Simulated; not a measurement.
# I (Fmmm): settings compared

Aim: see how the results for I move with the level of theory and the settings. Levels: PBE, BLYP+D3(BJ), BLYP+D4. Tasks: single point, relaxation of cell and atoms.

All numbers are computed with an electronic-structure code; they aren't measurements. Logs are shortened: lines on timing, memory, paths and dates and some standing lists are left out, and cuts for length are marked.

## Step 1: The crystal as given

The structure is orthorhombic, space group Fmmm (No. 69). The conventional cell has a = 4.384 Å, b = 4.731 Å, c = 7.820 Å, α = 90.00°, β = 90.00°, γ = 90.00°. I (site symmetry mmm) has 4 I at 3.23 Å as nearest neighbours.

## Step 2: Single point, PBE

Input file input.yaml:

```yaml
crystal:
  lattice:
    - [0.0, 2.3656004428, 3.9098401324]
    - [2.1922454667, 0.0, 3.9098401324]
    - [2.1922454667, 2.3656004428, 0.0]
  atoms:
    - { symbol: I, position: [0.0, 0.0, 0.0] }
hamiltonian:
  xc: pbe
  pseudopotentials: { kind: paw }
kpoints:
  mp_grid: { grid: [9, 9, 9] }
scf:
  occupations: { method: gaussian, width: 0.011 }
output:
  forces: true
  stress: true
  eigenvalues: true
```

Potentials or basis: built-in PAW.

Run with:

```bash
$ dft run input.yaml --threads 2 --pin off --max-ram 5632MiB --backend cpu --events-out ev --progress --plain --runs-dir out
```

Standard output:

```text
Warning: RAYON_NUM_THREADS=2 ignored (pool sized by the plan → 2); use --threads N
Engine: dft, x86_64-unknown-linux-gnu
Pseudopotentials: kind: paw
Pseudopotential: I, paw, valence charge 17, recommended cutoff 420 eV (normal), I.paw
Functional definition: PBE
  parameter kappa = 0.804
  parameter beta = 0.06672455060314922
  exchange = pbe_x(kappa = kappa, mu = beta*pi^2/3)
  correlation = pbe_c(beta = beta)
Crystal: 1 atoms, lattice volume = 40.553 Å³
Basis set: ecut = 420 eV, 797 PW (Γ), exchange–correlation on 64×60×48 points (8 copies of the dense FFT grid, shifted against one another)
Bands: 13, of which v1, the nominal top of the filled ones, is band 9 counted from 1 (8 counted from 0)
Symmetry: 8 space group operations
Space group: Fmmm (ITA 69), of the structure as read, at distance tolerance 3.4e-5 Å
k-points: 125 of 729
Non-local potential: I, projectors of the file, l = 0: 2, l = 1: 2, l = 2: 2, l = 3: 2
PAW form: soft (Blöchl's): semilocal exchange-correlation on the pseudo side does not see the compensation charge
PAW one-centre angular grid: I, 590 points (default); XC on 64 Gauss nodes
Initial density: superposition of atomic densities (neutral atoms: chi_scale 0, normalization atom), corrected by the library's trained network
Initial wavefunctions: pseudopotential atomic-orbital guess
Functional: x = pbe(κ = 0.804, μ = 0.2195149727645171), c = pbe(β = 0.06672455060314922)
SCF iter   1: F=—  HF=-7512.776928 eV  |F-HF|=—  |Δ(HF+E_count)|=         —  Δρ=1.08e-3  dr2=3.96e-4  ethr=1.77e-3  ⟨swp⟩=6.3  Hψ=10975  notcnv=0
preconditioner: auto → LDOS  [metal: Δε(μ)=0.012 eV  Ē_g=13.206 eV  σ=0.011 eV  W_gap=0.45  n_scr=10 (ndim 8)  ℏωp=15.4 eV  f_vac=0.087  D(μ)=1.32/eV (n_scr^D=10)  β→1.0]
SCF iter   2: F=—  HF=-7512.776793 eV  |F-HF|=—  |Δ(HF+E_count)|=   1.35e-4  Δρ=6.90e-4  dr2=1.86e-4  ethr=2.33e-6  ⟨swp⟩=2.6  Hψ=4348  notcnv=0  defer=53
SCF iter   3: F=—  HF=-7512.776684 eV  |F-HF|=—  |Δ(HF+E_count)|=   1.10e-4  Δρ=1.38e-4  dr2=7.72e-6  ethr=1.09e-6  ⟨swp⟩=2.0  Hψ=3131  notcnv=0  defer=53
SCF iter   4: F=—  HF=-7512.776684 eV  |F-HF|=—  |Δ(HF+E_count)|=   1.81e-7  Δρ=4.01e-5  dr2=4.47e-7  ethr=4.54e-8  ⟨swp⟩=2.0  Hψ=2018  notcnv=0  defer=53
iter 5 did not close the SCF: its close was put off for the readings that it lacked (scf_convergence_deferred on its scf_iter line)
SCF iter   5: F=-7512.776684 eV  HF=-7512.776684 eV  |F-HF|=1.82e-8  |Δ(HF+E_count)|=   3.44e-8  Δρ=7.26e-6  dr2=1.45e-8  ethr=2.63e-9  ⟨swp⟩=2.0  Hψ=2006  notcnv=0  defer=53
SCF iter   6: F=-7512.776684 eV  HF=-7512.776684 eV  |F-HF|=2.98e-10  |Δ(HF+E_count)|=   2.03e-8  Δρ=1.75e-6  dr2=1.63e-9  ethr=8.53e-11  ⟨swp⟩=4.4  Hψ=7201  notcnv=0
SCF 1 converged in 6 iterations: F = -7512.776684 eV  dr2 = 1.63e-9
SCF converged after 6 iterations
Free energy (F): -7512.776684 eV
Harris-Foulkes:  -7512.776684 eV  (|F-HF|=2.98e-10)
Internal energy: -7512.776613 eV  (E = F + TS)
E sigma→0 (E₀):  -7512.776648 eV
Entropy (-TS):   -0.000071 eV (-0.071 meV/atom)
Fermi energy:    5.941189 eV
--- Per-component energies (eV) ---
  E_band       = -388.277863
  E_kinetic    = 188.252906
  E_local      = -1987.453571  (includes V_loc(G=0)·N_el)
  E_nonlocal   = -92.326184
  E_hartree    = 1022.147472
  E_xc         = -127.781915
  E_vxc        = -128.141515  (∫ρ·V_xc dr)
  E_paw        = -4814.158091  (= ΣΔE_a)
  E_vpaw       = -412.906032  (= ΣTr[D̂ρ^β])
  E_aug_tail   = -0.000006  (compensation charges beyond the density's cutoff)
  E_ewald      = -1701.457224
  E_smearing   = -0.000071  (= −TS)
  E_closure    = 0.000000  (closes the sum)
  Σ components = -7512.776684   (vs F -7512.776684, Δ=0.00e0)
--- Forces (eV/Å), atoms counted from 1 ---
  atom   1  I      0.00000000    -0.00000000     0.00000000
  max |Σ_I F_I| component: 1.58e-30 eV/Å
--- Stress (GPa, compression-positive) ---
        0.445346      -0.000000       0.000000
       -0.000000       0.121969      -0.000000
        0.000000      -0.000000       0.751264
  P = ⅓ Tr σ = 0.4395 GPa (4.395 kbar)
--- Band table (eV; the first three rows and the last of 125) ---
  k-point 0: bands = ["-39.3961", "-39.3757", "-39.1889", "-39.1550", "-39.1122", "-7.9330", "4.0111", "6.7213", "6.9943", "10.4960", "13.5412", "14.2202", "18.2839"]
  k-point 1: bands = ["-39.3938", "-39.3764", "-39.1893", "-39.1553", "-39.1113", "-7.8018", "4.0075", "5.7465", "6.9510", "10.8608", "13.9194", "15.2762", "15.9791"]
  k-point 2: bands = ["-39.3882", "-39.3779", "-39.1903", "-39.1560", "-39.1091", "-7.4355", "3.6717", "4.1292", "7.1593", "11.5983", "14.0853", "14.3374", "18.0253"]
  k-point 124: bands = ["-39.3938", "-39.3764", "-39.1892", "-39.1551", "-39.1111", "-7.5664", "2.0323", "5.5247", "6.7536", "13.2751", "14.5463", "16.2203", "20.3477"]
```

It took 2.1 s on 2 threads of Intel Xeon at 2.70GHz, shared host; peak memory 0.38 GiB.

Results:

```
Free energy            : -7512.7767 eV
Pressure               : 0.4 GPa
Band gap on the k mesh : none (metal or under the smearing width)
```

Levels at points of the mesh, in eV from the Fermi level:
| k point | band 7 | band 8 | band 9 | band 10 | band 11 | band 12 |
| --- | --- | --- | --- | --- | --- | --- |
| (0.00, 0.00, 0.00) | -1.93 | 0.78 | 1.05 | 4.55 | 7.60 | 8.28 |

Caveat: an odd number of electrons without spin polarisation forces a metal; a magnetic or distorted state may lie lower.

## Step 3: Relaxation of cell and atoms, PBE

Edit input.yaml of step 2 so:

```diff
@@ -13,3 +13,3 @@
 scf:
-  occupations: { method: gaussian, width: 0.011 }
+  occupations: { method: fermi_dirac, width: 0.05 }
 output:
@@ -17,2 +17,5 @@
   stress: true
-  eigenvalues: true
+relax:
+  f_tol: 0.01
+  max_steps: 40
+  cell: { stress_tol: 0.05 }
```

Potentials or basis: built-in PAW.

Run with:

```bash
$ dft run input.yaml --threads 2 --pin off --max-ram 5632MiB --backend cpu --events-out ev --progress --plain --runs-dir out
```

Standard output:

```text
Warning: RAYON_NUM_THREADS=2 ignored (pool sized by the plan → 2); use --threads N
[... 8 set-up lines as earlier in the session ...]
Crystal: 1 atoms, lattice volume = 40.553 Å³
Basis set: ecut = 420 eV, 797 PW (Γ), exchange–correlation on 64×60×48 points (8 copies of the dense FFT grid, shifted against one another)
Bands: 13, of which v1, the nominal top of the filled ones, is band 9 counted from 1 (8 counted from 0)
[... 2 set-up lines as earlier in the session ...]
k-points: 125 of 729
[... 6 set-up lines as earlier in the session ...]
SCF iter   1: F=—  HF=-7512.779429 eV  |F-HF|=—  |Δ(HF+E_count)|=         —  Δρ=1.11e-3  dr2=4.24e-4  ethr=1.77e-3  ⟨swp⟩=6.1  Hψ=10934  notcnv=0
preconditioner: auto → LDOS  [metal: Δε(μ)=0.037 eV  Ē_g=13.209 eV  σ=0.050 eV  W_gap=0.18  n_scr=10 (ndim 8)  ℏωp=15.4 eV  f_vac=0.087  D(μ)=0.62/eV (n_scr^D=2)  β→1.0]
SCF iter   2: F=—  HF=-7512.779414 eV  |F-HF|=—  |Δ(HF+E_count)|=   1.47e-5  Δρ=7.41e-4  dr2=2.33e-4  ethr=2.49e-6  ⟨swp⟩=2.1  Hψ=3808  notcnv=0
SCF iter   3: F=—  HF=-7512.779279 eV  |F-HF|=—  |Δ(HF+E_count)|=   1.36e-4  Δρ=1.50e-4  dr2=9.83e-6  ethr=1.37e-6  ⟨swp⟩=2.0  Hψ=2654  notcnv=0
SCF iter   4: F=—  HF=-7512.779277 eV  |F-HF|=—  |Δ(HF+E_count)|=   1.38e-6  Δρ=4.92e-5  dr2=8.91e-7  ethr=5.78e-8  ⟨swp⟩=2.9  Hψ=2759  notcnv=0
iter 5 did not close the SCF: its close was put off for the readings that it lacked (scf_convergence_deferred on its scf_iter line)
SCF iter   5: F=-7512.779277 eV  HF=-7512.779277 eV  |F-HF|=8.80e-9  |Δ(HF+E_count)|=   3.62e-7  Δρ=5.76e-6  dr2=7.31e-9  ethr=5.24e-9  ⟨swp⟩=2.0  Hψ=2069  notcnv=0
SCF iter   6: F=-7512.779277 eV  HF=-7512.779277 eV  |F-HF|=1.26e-10  |Δ(HF+E_count)|=   1.04e-8  Δρ=9.61e-7  dr2=3.93e-10  ethr=4.30e-11  ⟨swp⟩=2.3  Hψ=5541  notcnv=0
SCF 1 converged in 6 iterations: F = -7512.779277 eV  dr2 = 3.93e-10
[... 135 lines left out ...]
SCF iter   3: F=—  HF=-7512.791542 eV  |F-HF|=—  |Δ(HF+E_count)|=   6.02e-6  Δρ=2.68e-5  dr2=2.29e-7  ethr=1.53e-8  ⟨swp⟩=2.0  Hψ=1978  notcnv=0
SCF iter   4: F=—  HF=-7512.791554 eV  |F-HF|=—  |Δ(HF+E_count)|=   1.17e-5  Δρ=4.98e-6  dr2=9.64e-9  ethr=1.35e-9  ⟨swp⟩=2.3  Hψ=2357  notcnv=0
SCF iter   5: F=—  HF=-7512.791554 eV  |F-HF|=—  |Δ(HF+E_count)|=   4.80e-9  Δρ=5.75e-7  dr2=1.45e-10  ethr=5.67e-11  ⟨swp⟩=2.0  Hψ=2700  notcnv=0
SCF iter   6: F=-7512.791554 eV  HF=-7512.791554 eV  |F-HF|=3.64e-11  |Δ(HF+E_count)|=   1.74e-9  Δρ=9.69e-8  dr2=3.35e-12  ethr=1.00e-12  ⟨swp⟩=6.4  Hψ=6476  notcnv=0
SCF 14 converged in 6 iterations: F = -7512.791554 eV  dr2 = 3.35e-12
relax step  14: F+E_penalty+E_count = -7512.79155397 eV  Δ(F+E_penalty+E_count) = -1.824e-4 eV  max|allowed force component| = 0.000e0 eV/Å  Δτ_max = 0.0000 Å  P = +0.001 GPa  Ω = 48.045 Å³  stress off target by 2.53e-3 GPa  SCF on the basis re-selected at this cell (its energy is not comparable with the rows above)  (6 SCF iters)
basis re-selected at this cell: Δ(F+E_penalty+E_count) = -1.824e-4 eV, ΔP = -0.003 GPa vs the last step (what re-selecting the basis moved, of the pressure what is left beyond the Pulay correction that the steps carried, after the strain that the cell walked since its last selection, with what the two solves' SCF thresholds leave and, on support functions, any second-order correction that the steps lacked; it is no measure of the basis error at this ecutwfc). This SCF's stress stands 2.53e-3 GPa from its target on what of the cell is left free (relax.cell.stress_tol is 5.00e-2 GPa) and its largest allowed force component is 0.00e0 eV/Å (relax.f_tol is 1.00e-2 eV/Å): within both
SCF converged after 6 iterations
Free energy (F): -7512.791554 eV
Harris-Foulkes:  -7512.791554 eV  (|F-HF|=3.64e-11)
Internal energy: -7512.785821 eV  (E = F + TS)
E sigma→0 (E₀):  -7512.788687 eV
Entropy (-TS):   -0.005733 eV (-5.733 meV/atom)
Fermi energy:    4.159358 eV
--- Per-component energies (eV) ---
  E_band       = -418.175528
  E_kinetic    = 188.060761
  E_local      = -2251.718020  (includes V_loc(G=0)·N_el)
  E_nonlocal   = -92.329552
  E_hartree    = 1139.332985
  E_xc         = -127.649325
  E_vxc        = -127.939576  (∫ρ·V_xc dr)
  E_paw        = -4814.159635  (= ΣΔE_a)
  E_vpaw       = -412.915107  (= ΣTr[D̂ρ^β])
  E_aug_tail   = -0.000008  (compensation charges beyond the density's cutoff)
  E_ewald      = -1554.323027
  E_smearing   = -0.005733  (= −TS)
  E_closure    = -0.000000  (closes the sum)
  Σ components = -7512.791554   (vs F -7512.791554, Δ=0.00e0)
--- Forces (eV/Å), atoms counted from 1 ---
  atom   1  I     -0.00000000     0.00000000     0.00000000
  max |Σ_I F_I| component: 4.42e-29 eV/Å
--- Stress (GPa, compression-positive) ---
       -0.000360       0.000000      -0.000000
        0.000000       0.002530       0.000000
       -0.000000       0.000000       0.001492
  P = ⅓ Tr σ = 0.0012 GPa (0.012 kbar)
--- Relaxed structure (12 steps of the walk, 12 accepted, 2 SCFs on fresh bases) ---
  F+E_penalty+E_count = -7512.79155397 eV   max|allowed force component| = 0.000e0 eV/Å   (the final SCF, on the basis selected at the relaxed cell)
  cell:  # Å, volume = 48.0448 Å³
    - [-8.63736632633588e-32, 2.286634557253761, 4.584922735765757]
    - [2.2913283385086674, 3.0229629810768285e-17, 4.584922735765757]
    - [2.2913283385086674, 2.286634557253761, 1.8290063850292837e-17]
  atoms:
    - { symbol: I, position: [0.0, 0.0, 0.0] }
```

It took 27 s on 2 threads of Intel Xeon at 2.70GHz, shared host; peak memory 0.41 GiB.

What came out:

```
Free energy                            : -7512.7916 eV
Relaxed volume                         : 48.04 Å³/atom
Relaxed cell                           : a = 5.123 Å, b = 5.126 Å, c = 3.237 Å, α = 71.55°, β = 71.62°, γ = 36.82°
Space group after relaxing (to 0.05 Å) : I4/mmm (No. 139)
Energy gained by relaxing              : 12.3 meV/atom
Ionic steps                            : 14
Pressure after relaxing                : 0.0 GPa
```

The path:
```tsv
step	energy change (eV)	largest force (eV/Å)	volume (Å³)
1	0.0000	0.0000	40.55
2	-0.0032	0.0000	41.45
3	-0.0086	0.0000	43.65
4	-0.0103	0.0000	45.23
5	-0.0104	0.0000	45.75
6	-0.0104	0.0000	45.70
7	-0.0106	0.0000	45.48
8	-0.0106	0.0000	45.51
9	-0.0106	0.0000	45.57
10	-0.0116	0.0000	45.57
11	-0.0118	0.0000	46.18
12	-0.0121	0.0000	47.52
13	-0.0121	0.0000	48.04
14	-0.0123	0.0000	48.04
```

Final structure:
```
I
1.0
     0.00000    2.28663    4.58492
     2.29133    0.00000    4.58492
     2.29133    2.28663    0.00000
I
1
Direct
  0.00000 0.00000 0.00000
```

Caveat: the volume moved by over 15 %; the plane-wave basis is chosen anew once the cell has moved, so the energies of steps on either side of that aren't comparable.

## Step 4: Relaxation of cell and atoms, BLYP+D3(BJ)

Edit input.yaml of step 3 so:

```diff
@@ -8,4 +8,5 @@
 hamiltonian:
-  xc: pbe
+  xc: blyp
   pseudopotentials: { kind: paw }
+  dispersion: d3bj
 kpoints:
```

Potentials or basis: built-in PAW.

Run with:

```bash
$ dft run input.yaml --threads 2 --pin off --max-ram 5632MiB --backend cpu --events-out ev --progress --plain --runs-dir out
```

Standard output:

```text
Warning: RAYON_NUM_THREADS=2 ignored (pool sized by the plan → 2); use --threads N
[... 3 set-up lines as earlier in the session ...]
Functional definition: BLYP
  parameter beta = 0.0042
  parameter a = 0.04918
  parameter b = 0.132
  parameter c = 0.2533
  parameter d = 0.349
  exchange = b88_x(beta = beta)
  correlation = lyp_c(a = a, b = b, c = c, d = d)
Crystal: 1 atoms, lattice volume = 40.553 Å³
Basis set: ecut = 420 eV, 797 PW (Γ), exchange–correlation on 64×60×48 points (8 copies of the dense FFT grid, shifted against one another)
Bands: 13, of which v1, the nominal top of the filled ones, is band 9 counted from 1 (8 counted from 0)
[... 2 set-up lines as earlier in the session ...]
k-points: 125 of 729
[... 2 set-up lines as earlier in the session ...]
PAW frozen core: I, regenerated for the run's functional, and the local potential with it (the file was generated under x = pbe(κ = 0.804, μ = 0.2195149727645171), c = pbe(β = 0.06672455060314922))
[... 3 set-up lines as earlier in the session ...]
Functional: x = b88, c = lyp
SCF iter   1: F=—  HF=-7531.234895 eV  |F-HF|=—  |Δ(HF+E_count)|=         —  Δρ=3.97e-3  dr2=7.05e-3  ethr=1.77e-3  ⟨swp⟩=6.1  Hψ=10948  notcnv=0
preconditioner: auto → LDOS  [metal: Δε(μ)=0.036 eV  Ē_g=13.348 eV  σ=0.050 eV  W_gap=0.17  n_scr=10 (ndim 8)  ℏωp=15.4 eV  f_vac=0.087  D(μ)=0.63/eV (n_scr^D=2)  β→1.0]
SCF iter   2: F=—  HF=-7531.232827 eV  |F-HF|=—  |Δ(HF+E_count)|=   2.07e-3  Δρ=1.33e-3  dr2=5.87e-4  ethr=4.14e-5  ⟨swp⟩=2.0  Hψ=3616  notcnv=0  defer=7
SCF iter   3: F=—  HF=-7531.232668 eV  |F-HF|=—  |Δ(HF+E_count)|=   1.59e-4  Δρ=3.41e-4  dr2=4.86e-5  ethr=3.45e-6  ⟨swp⟩=2.0  Hψ=2704  notcnv=0  defer=7
SCF iter   4: F=—  HF=-7531.232644 eV  |F-HF|=—  |Δ(HF+E_count)|=   2.32e-5  Δρ=6.33e-5  dr2=1.80e-6  ethr=2.86e-7  ⟨swp⟩=2.0  Hψ=2683  notcnv=0  defer=7
[... 76 lines left out ...]
Free energy (F): -7531.256997 eV
Harris-Foulkes:  -7531.256997 eV  (|F-HF|=1.73e-11)
Internal energy: -7531.250679 eV  (E = F + TS)
E sigma→0 (E₀):  -7531.253838 eV
Entropy (-TS):   -0.006318 eV (-6.318 meV/atom)
Fermi energy:    7.184321 eV
--- Per-component energies (eV) ---
  E_band       = -365.227532
  E_kinetic    = 189.607131
  E_local      = -1872.441159  (includes V_loc(G=0)·N_el)
  E_nonlocal   = -94.021444
  E_hartree    = 973.923606
  E_xc         = -126.171738
  E_vxc        = -125.839630  (∫ρ·V_xc dr)
  E_paw        = -4833.851936  (= ΣΔE_a)
  E_vpaw       = -410.379601  (= ΣTr[D̂ρ^β])
  E_aug_tail   = 0.000063  (compensation charges beyond the density's cutoff)
  E_ewald      = -1767.493976
  E_disp       = -0.805991  (pairwise vdW)
  E_core_change = 0.004765  (= ΣΔE_core)
  E_smearing   = -0.006318  (= −TS)
  E_closure    = 0.000000  (closes the sum)
  Σ components = -7531.256997   (vs F -7531.256997, Δ=0.00e0)
--- Forces (eV/Å), atoms counted from 1 ---
  atom   1  I      0.00000000     0.00000000    -0.00000000
  max |Σ_I F_I| component: 6.94e-29 eV/Å
--- Stress (GPa, compression-positive) ---
       -0.002030      -0.000000      -0.000000
       -0.000000      -0.024128      -0.000000
       -0.000000      -0.000000      -0.005477
  P = ⅓ Tr σ = -0.0105 GPa (-0.105 kbar)
--- Relaxed structure (6 steps of the walk, 6 accepted, 1 SCFs on fresh bases) ---
  F+E_penalty+E_count = -7531.25699725 eV   max|allowed force component| = 0.000e0 eV/Å   (the final SCF, on the basis selected at the relaxed cell)
  cell:  # Å, volume = 37.5225 Å³
    - [1.3505565714615627e-31, 2.2952434297887647, 3.5765287060992677]
    - [2.285446846849599, -2.4957634586372004e-17, 3.5765287060992677]
    - [2.285446846849599, 2.2952434297887647, -1.5100308306601208e-17]
  atoms:
    - { symbol: I, position: [0.0, 0.0, 0.0] }
```

Run time: 12 s. Hardware: 2 threads of Intel Xeon at 2.70GHz, shared host; peak memory 0.4 GiB.

Results:

| Item | Value |
| --- | --- |
| Free energy | -7531.2570 eV |
| Relaxed volume | 37.52 Å³/atom |
| Relaxed cell | a = 4.250 Å, b = 4.244 Å, c = 3.239 Å, α = 67.67°, β = 67.50°, γ = 44.83° |
| Space group after relaxing (to 0.05 Å) | I4/mmm (No. 139) |
| Energy gained by relaxing | 24.4 meV/atom |
| Ionic steps | 7 |
| Pressure after relaxing | 0.0 GPa |

The path:
```tsv
step	energy change (eV)	largest force (eV/Å)	volume (Å³)
1	0.0000	0.0000	40.55
2	-0.0158	0.0000	39.31
3	-0.0232	0.0000	37.34
4	-0.0241	0.0000	37.41
5	-0.0247	0.0000	37.49
6	-0.0247	0.0000	37.52
7	-0.0244	0.0000	37.52
```

Final structure:
```
I
1.0
     0.00000    2.29524    3.57653
     2.28545    0.00000    3.57653
     2.28545    2.29524    0.00000
I
1
Direct
  0.00000 0.00000 0.00000
```

Caveat: the plane-wave basis is chosen anew once the cell has moved, so the energies of steps on either side of that aren't comparable; the PAW data sets come from PBE, with cores solved anew for the run's functional, which leaves a small shift of forces and pressure. The run has no spin-orbit coupling, so splittings on I are missing.

(Part 1 of 2 ends here.)
